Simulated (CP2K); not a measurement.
Runs of CP2K 2026.2 on Fe. The structure is cubic, space group Im-3m (No. 229). Conventional cell: a = 2.886 Å, b = 2.886 Å, c = 2.886 Å, α = 90.00°, β = 90.00°, γ = 90.00°. Around Fe (site symmetry m-3m) lie 8 Fe at 2.50 Å. 

```tsv
level	potentials or basis	smearing	EPS_DEFAULT	NGRIDS	basis sets	potentials	points a segment of the path (NPOINTS)	pressure (GPa)	moment (μB)
PBE	POTENTIAL_UZH Fe GTH-PBE-q16; TZVP-MOLOPT-PBE-GTH basis	fermi-dirac 0.05 eV	1.0E-9	4	Fe TZVP-MOLOPT-PBE-GTH-q16	Fe GTH-PBE-q16 of POTENTIAL_UZH	8	-3.4	2.48
PBEsol	POTENTIAL_UZH Fe GTH-PBE-q16; TZVP-MOLOPT-PBE-GTH basis	fermi-dirac 0.1 eV	1.0E-9	5	Fe TZVP-MOLOPT-PBE-GTH-q16	Fe GTH-PBE-q16 of POTENTIAL_UZH	6	-12.5	2.47
LDA	GTH_POTENTIALS Fe GTH-PADE-q16; TZVP-MOLOPT-PBE-GTH basis	fermi-dirac 0.01 eV	1.0E-9	5	Fe TZVP-MOLOPT-PBE-GTH-q16	Fe GTH-PADE-q16 of GTH_POTENTIALS	6	(a)	2.53
r2SCAN	POTENTIAL_UZH Fe GTH-SCAN-q16; TZVP-MOLOPT-SCAN-GTH basis	fermi-dirac 0.1 eV	1.0E-10	4	Fe TZVP-MOLOPT-SCAN-GTH-q16	Fe GTH-SCAN-q16 of POTENTIAL_UZH	6	1.8	2.77
```

Alike in all rows: task band structure; spin collinear, ferromagnetic start; cell as given; k mesh 13 × 13 × 13.

Problem. Estimate the missing entries.

Solution. (a) -18.6.

Caveats: the basis of atomic orbitals isn't converged, which shifts pressures, moduli and gaps; the potentials were made for another functional, which shifts forces and pressure (some runs).

Wall times: LDA band structure, 5.1 min; PBE band structure, 8.2 min; PBEsol band structure, 9.7 min; r2SCAN band structure, 16 min. They ran on 2 threads of Arm Neoverse V1. Launch command: `OMP_NUM_THREADS=2 cp2k.psmp -i fe_bands.inp -o fe_bands.out`. The times give a sense of scale, and aren't a controlled comparison. The hosts were shared with other jobs.
